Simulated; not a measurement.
input.yaml

```yaml
crystal:
  lattice:
    - [7.6671877233, 0.0, 0.0]
    - [0.0, 7.6671877233, 0.0]
    - [0.0, 0.0, 26.9857873304]
  atoms:
    - { symbol: C, position: [1.0047932306, 0.0014845394, 0.6622546927], spin: 1.0 }
    - { symbol: F, position: [1.1838542916, 0.0071863488, 0.6621435235] }
    - { symbol: F, position: [0.9496745405, 0.1420737385, 0.6887674108] }
    - { symbol: F, position: [0.9587784962, -0.142756026, 0.6885127907] }
basis:
  ecutwfc: 420
kpoints:
  mp_grid: { grid: [2, 2, 1] }
hamiltonian:
  xc: pbe
  dispersion: d3bj
scf:
  occupations: { method: gaussian, width: 0.05 }
output:
  forces: true
  eigenvalues: true
  populations: true
  write_density: true
  volumetric_format: npy
magnetization:
  spin_polarized: true
efield:
  axis: 3
  dipole_correction: true
  ramp_width: 0.04
```

Launched with
```bash
dft run input.yaml --threads 4 --pin off --max-ram 10240MiB --backend cpu --events-out ev --progress --plain --runs-dir out
```

These are results of an electronic-structure code, DFT PBE+D3(BJ), scalar-relativistic, plane waves, PAW, not measurements.

Part of what the program printed, abridged (iterations and final results):

```
SCF iter   1: F=—  HF=-2672.919035 eV  |F-HF|=—  |Δ(HF+E_count)|=         —  Δρ=1.16e-2 (↑1.16e-2 ↓9.23e-3) dr2=3.25e0  dr2_m=3.37e-1  M=1.000 μB ∫|m|=1.035 μB  β_m=0.30  ethr=3.10e-3  p= 0.000 e·Å  D=-2.77e-8 V/Å  ΔV_dip=0.00 eV  dr2_dipole=3.25e-3  V_vac-E_F(+/−)=6.41/6.41 eV  ⟨swp⟩=7.5  Hψ=830  notcnv=0
efield: sawtooth ramp at fractional position 0.1555 (placed from the atoms, in the widest stretch of the axis that holds none; the zero of the levels goes with the place), width 0.0400; the density the first Hamiltonian is built on has a dipole p =  0.000 e·Å; the dipole correction subtracts the counter field D = -2.77e-8 V/Å, which shifts the + side's vacuum level by +0.00 eV against the − side's; the planar-averaged density in the ramp window peaks in size at 7.3e-8 e/Å³
spin=Collinear: Resta preconditioning applied to the charge; magnetization (m = ρ↑ − ρ↓) channel mixes plain (no charge-response kernel on spin).
SCF iter   2: F=—  HF=-2672.244009 eV  |F-HF|=—  |Δ(HF+E_count)|=   6.75e-1  Δρ=6.36e-3 (↑6.36e-3 ↓5.52e-3) dr2=3.03e-1  dr2_m=1.84e-1  M=1.000 μB ∫|m|=1.035 μB  β_m=0.30  ethr=3.10e-3  p=-0.069 e·Å  D=-7.92e-3 V/Å  ΔV_dip=0.21 eV  dr2_dipole=1.13e-5  V_vac-E_F(+/−)=6.70/6.49 eV  ⟨swp⟩=3.1  Hψ=354  notcnv=0  defer=1  κ⁻¹=1.0e0(r=1)
SCF iter   3: F=—  HF=-2672.295724 eV  |F-HF|=—  |Δ(HF+E_count)|=   5.17e-2  Δρ=4.22e-3 (↑4.22e-3 ↓3.90e-3) dr2=1.12e-1  dr2_m=1.01e-1  M=1.000 μB ∫|m|=1.035 μB  β_m=0.30  ethr=1.21e-3  p=-0.074 e·Å  D=-8.46e-3 V/Å  ΔV_dip=0.23 eV  dr2_dipole=7.25e-7  V_vac-E_F(+/−)=6.57/6.35 eV  ⟨swp⟩=1.5  Hψ=207  notcnv=0  defer=2  κ⁻¹=1.4e-2(r=2)
SCF iter   4: F=—  HF=-2672.334945 eV  |F-HF|=—  |Δ(HF+E_count)|=   3.92e-2  Δρ=2.02e-3 (↑1.90e-3 ↓2.02e-3) dr2=2.49e-3  dr2_m=5.42e-2  M=1.000 μB ∫|m|=1.032 μB  β_m=0.30  ethr=4.46e-4  p=-0.078 e·Å  D=-8.84e-3 V/Å  ΔV_dip=0.24 eV  dr2_dipole=5.26e-6  V_vac-E_F(+/−)=6.36/6.13 eV  ⟨swp⟩=2.6  Hψ=230  notcnv=0  defer=4  κ⁻¹=1.9e-4(r=3)
SCF iter   5: F=—  HF=-2672.363617 eV  |F-HF|=—  |Δ(HF+E_count)|=   2.87e-2  Δρ=1.45e-3 (↑1.45e-3 ↓1.45e-3) dr2=5.17e-4  dr2_m=3.02e-2  M=1.000 μB ∫|m|=1.032 μB  β_m=0.30  ethr=9.96e-6  p=-0.082 e·Å  D=-9.37e-3 V/Å  ΔV_dip=0.25 eV  dr2_dipole=1.82e-6  V_vac-E_F(+/−)=6.37/6.12 eV  ⟨swp⟩=2.0  Hψ=236  notcnv=0  defer=4  κ⁻¹=1.2e-4(r=4)
SCF iter   6: F=—  HF=-2672.379914 eV  |F-HF|=—  |Δ(HF+E_count)|=   1.63e-2  Δρ=1.09e-3 (↑1.09e-3 ↓1.08e-3) dr2=3.96e-5  dr2_m=1.71e-2  M=1.000 μB ∫|m|=1.032 μB  β_m=0.30  ethr=2.07e-6  p=-0.086 e·Å  D=-9.79e-3 V/Å  ΔV_dip=0.26 eV  dr2_dipole=7.72e-8  V_vac-E_F(+/−)=6.37/6.10 eV  ⟨swp⟩=2.5  Hψ=240  notcnv=0  defer=4  κ⁻¹=6.9e-6(r=5)
SCF iter   7: F=—  HF=-2672.389366 eV  |F-HF|=—  |Δ(HF+E_count)|=   9.45e-3  Δρ=8.22e-4 (↑8.22e-4 ↓8.11e-4) dr2=3.13e-5  dr2_m=9.69e-3  M=1.000 μB ∫|m|=1.032 μB  β_m=1.20  ethr=1.58e-7  p=-0.087 e·Å  D=-9.89e-3 V/Å  ΔV_dip=0.27 eV  dr2_dipole=2.32e-7  V_vac-E_F(+/−)=6.35/6.08 eV  ⟨swp⟩=3.4  Hψ=355  notcnv=0  defer=4
Mixer restart at iter 7: flushing history
spin-set hold released at iteration 7 (site moments contracting): the magnetisation degrees of freedom join the quasi-Newton model from the next iteration; the mixer history was flushed
SCF iter   8: F=—  HF=-2672.401153 eV  |F-HF|=—  |Δ(HF+E_count)|=   1.18e-2  Δρ=1.45e-4 (↑9.64e-5 ↓1.45e-4) dr2=4.56e-4  dr2_m=1.13e-4  M=1.000 μB ∫|m|=1.035 μB  β_m=0.30  ethr=1.25e-7  p=-0.087 e·Å  D=-9.96e-3 V/Å  ΔV_dip=0.27 eV  dr2_dipole=4.70e-6  V_vac-E_F(+/−)=6.28/6.01 eV  ⟨swp⟩=4.4  Hψ=419  notcnv=0  defer=4
density mixer auto → msr1: gapped (density of states about μ 0.04 of a free-electron gas's, 74 screened modes)
SCF iter   9: F=—  HF=-2672.401406 eV  |F-HF|=—  |Δ(HF+E_count)|=   2.53e-4  Δρ=9.61e-5 (↑4.69e-5 ↓9.61e-5) dr2=5.66e-5  dr2_m=5.86e-5  M=1.000 μB ∫|m|=1.035 μB  β_m=0.47  ethr=1.25e-7  p=-0.090 e·Å  D=-1.03e-2 V/Å  ΔV_dip=0.28 eV  dr2_dipole=6.27e-7  V_vac-E_F(+/−)=6.30/6.02 eV  ⟨swp⟩=3.1  Hψ=352  notcnv=0  defer=4
SCF iter  10: F=—  HF=-2672.401723 eV  |F-HF|=—  |Δ(HF+E_count)|=   3.17e-4  Δρ=5.75e-5 (↑5.75e-5 ↓3.53e-5) dr2=4.96e-5  dr2_m=1.93e-5  M=1.000 μB ∫|m|=1.036 μB  β_m=0.52  ethr=1.25e-7  p=-0.091 e·Å  D=-1.04e-2 V/Å  ΔV_dip=0.28 eV  dr2_dipole=2.06e-7  V_vac-E_F(+/−)=6.30/6.02 eV  ⟨swp⟩=2.5  Hψ=227  notcnv=0  defer=4
SCF iter  11: F=—  HF=-2672.401806 eV  |F-HF|=—  |Δ(HF+E_count)|=   8.31e-5  Δρ=1.95e-5 (↑1.78e-5 ↓1.95e-5) dr2=6.46e-7  dr2_m=4.78e-6  M=1.000 μB ∫|m|=1.036 μB  β_m=0.72  ethr=1.25e-7  p=-0.092 e·Å  D=-1.05e-2 V/Å  ΔV_dip=0.28 eV  dr2_dipole=2.95e-9  V_vac-E_F(+/−)=6.31/6.02 eV  ⟨swp⟩=2.0  Hψ=232  notcnv=0  defer=4
SCF iter  12: F=—  HF=-2672.401814 eV  |F-HF|=—  |Δ(HF+E_count)|=   7.44e-6  Δρ=5.29e-6 (↑5.29e-6 ↓5.01e-6) dr2=2.51e-7  dr2_m=3.29e-7  M=1.000 μB ∫|m|=1.036 μB  β_m=0.75  ethr=2.58e-9  p=-0.092 e·Å  D=-1.05e-2 V/Å  ΔV_dip=0.28 eV  dr2_dipole=2.52e-9  V_vac-E_F(+/−)=6.31/6.03 eV  ⟨swp⟩=3.0  Hψ=282  notcnv=0  defer=4
SCF iter  13: F=-2672.401814 eV  HF=-2672.401814 eV  |F-HF|=1.46e-8  |Δ(HF+E_count)|=   1.48e-7  Δρ=1.23e-6 (↑1.02e-6 ↓1.23e-6) dr2=2.57e-8  dr2_m=1.09e-8  M=1.000 μB ∫|m|=1.036 μB  β_m=0.71  ethr=4.00e-10  p=-0.092 e·Å  D=-1.05e-2 V/Å  ΔV_dip=0.28 eV  dr2_dipole=4.29e-11  V_vac-E_F(+/−)=6.31/6.02 eV  ⟨swp⟩=11.9  Hψ=833  notcnv=0
SCF iter  14: F=-2672.401814 eV  HF=-2672.401814 eV  |F-HF|=5.53e-9  |Δ(HF+E_count)|=  9.23e-11  Δρ=4.39e-7 (↑3.93e-7 ↓4.39e-7) dr2=6.25e-9  dr2_m=3.60e-10  M=1.000 μB ∫|m|=1.036 μB  ethr=1.03e-10  p=-0.092 e·Å  D=-1.05e-2 V/Å  ΔV_dip=0.28 eV  dr2_dipole=1.35e-12  V_vac-E_F(+/−)=6.31/6.03 eV  ⟨swp⟩=2.5  Hψ=516  notcnv=0
SCF 1 converged in 14 iterations: F = -2672.401814 eV  dr2 = 6.25e-9
SCF converged after 14 iterations
Magnetization: 1.0000 μB (13.0000 up, 12.0000 down)
Absolute magnetization: 1.0371 μB (∫|ρ↑−ρ↓|, with the PAW one-centre terms)
Spin contamination: 0.0016 ħ² per cell (⟨S²⟩ above its minimum at these occupations)
Per-site moments (μB) at R_I (Å): [(0.26675295, 0.56100543), (0.07485663, 0.56660748), (0.07394495, 0.56142558), (0.07384794, 0.56100543)]
Free energy (F): -2672.401814 eV
Harris-Foulkes:  -2672.401814 eV  (|F-HF|=5.53e-9)
Internal energy: -2672.401814 eV  (E = F + TS)
E sigma→0 (E₀):  -2672.401814 eV
Fermi energy:    -5.930436 eV
Dipole field:    D = -0.010476 V/Å  (p = -0.091841 e·Å, saw-weighted, corrected)
Work function:   Φ+ = 6.3078 eV   Φ− = 6.0251 eV
Levels:          The Fermi level and band energies are counted from a zero that moves with the ramp; work functions are not
--- Per-component energies (eV) ---
  E_band       = -424.599157
  E_kinetic    = 699.040704
  E_local      = -8018.693514  (includes V_loc(G=0)·N_el)
  E_nonlocal   = 245.588412
  E_hartree    = 3605.974030
  E_xc         = -282.370941
  E_vxc        = -359.677351  (∫ρ·V_xc dr)
  E_paw        = -699.075122  (= ΣΔE_a)
  E_vpaw       = -202.823118  (= ΣTr[D̂ρ^β])
  E_aug_tail   = 0.006124  (compensation charges beyond the density's cutoff)
  E_efield     = 0.000481  (sawtooth field / dipole correction)
  E_vefield    = 0.011874  (∫n·V_field dr)
  E_ewald      = 1777.162340
  E_disp       = -0.034328  (pairwise vdW)
  E_smearing   =  0.000000  (= −TS)
--- Forces (eV/Å), atoms counted from 1 ---
  atom   1  C      1.53151742     0.05687328     3.16051147
  atom   2  F     -1.21275662    -0.03435848    -0.82454197
  atom   3  F     -0.13904631    -0.50037045    -1.17535065
  atom   4  F     -0.17966412     0.47780913    -1.16062084
--- Band table (eV; the first three rows and the last of 8) ---
  k-point 0 ↑: bands = ["-33.2006", "-31.0903", "-30.9782", "-17.6144", "-14.7980", "-14.7589", "-13.6566", "-11.5132", "-11.4996", "-10.5633", "-10.5235", "-9.9725", "-7.1097", "-0.4576", "0.1249", "0.2865", "0.7348"]
  k-point 1 ↑: bands = ["-33.2006", "-31.0903", "-30.9782", "-17.6141", "-14.7985", "-14.7584", "-13.6563", "-11.5127", "-11.5001", "-10.5657", "-10.5233", "-9.9732", "-7.1090", "0.0976", "0.1163", "0.6652", "0.8264"]
  k-point 2 ↑: bands = ["-33.2006", "-31.0903", "-30.9782", "-17.6144", "-14.7980", "-14.7585", "-13.6565", "-11.5138", "-11.4998", "-10.5631", "-10.5242", "-9.9722", "-7.1087", "0.0762", "0.1213", "0.6336", "0.8326"]
  k-point 3 ↓: bands = ["-33.0081", "-30.9099", "-30.7971", "-17.2506", "-14.5630", "-14.5233", "-12.8952", "-11.3500", "-11.3359", "-10.4185", "-10.3740", "-9.8958", "-4.7462", "0.6155", "0.6193", "1.0729", "1.1137"]
--- Löwdin populations: 4 sites ---
  site symbol q [e]    m [muB]
     0      C      3.2080     0.7267
     1      F      7.2001     0.0831
     2      F      7.1899     0.0828
     3      F      7.1892     0.0827
  spilling = 0.008509 (of n_electrons = 25.000000)
```

Self-consistency was reached.

It took 23 s on 4 threads of Intel(R) Xeon(R) Processor @ 2.50GHz (Skylake/Cascade Lake), on a shared host, peak memory 1.5 GiB.